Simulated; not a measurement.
The system is NaNiO2.

```
Ni Na O
1.0
     1.47259    0.85020    5.17285
    -1.47259    0.85020    5.17285
     0.00000   -1.70040    5.17285
Ni Na O
1 1 2
Cartesian
  0.0000 0.0000 0.0000
  0.0000 0.0000 7.7593
  0.0000 0.0000 11.3446
  0.0000 0.0000 4.1740
```

Measurements of this composition are mostly on another form, of space group No. 12.

Base run:

```yaml
Program: an electronic-structure code
Functional: PBEsol
Potentials_or_basis: built-in PAW
Cutoff: "420 eV (not typed: the program's choice for these potentials)"
k_mesh: 10 × 10 × 10
Occupations: fermi-dirac, width 0.05 eV
Spin: collinear spin, ferromagnetic start
Starting_moments: "[1.0, 0.0, 0.0, 0.0] μB"
Hubbard_terms: Ni d U = 6 eV
```

Its results: band gap on the k mesh none (metal or under the smearing width); pressure 4.6 GPa; net moment 1.00 μB per cell; site moments Ni +1.25; Na +0.00; O -0.15 μB; largest force 0.344 eV/Å.

The run is repeated on the same cell with these changes: hubbard terms from Ni d U = 6 eV to Ni d U = 5 eV. What comes out?

Band gap on the k mesh none (metal or under the smearing width); pressure 3.0 GPa; net moment 1.00 μB per cell; site moments Ni +1.16; Na +0.01; O -0.10 μB; largest force 0.186 eV/Å.

Caveats: the magnetic or orbital state may not be the lowest; a cell with one magnetic atom can't hold antiferromagnetic order, which such compounds often take; the PAW data sets come from PBE, with cores solved anew for the run's functional, which leaves a small shift of forces and pressure; the density of states is complete only up to the lowest level of the last band computed.

Two timed runs behind this (inputs of 4 atoms) took 54 s of wall time each, on 2 threads of Arm Neoverse N1. Launch command: `dft run input.yaml --threads 2 --pin off --max-ram 5632MiB --backend cpu --events-out ev --progress --plain --runs-dir out`. The hosts were shared with other jobs. The program was a development build.
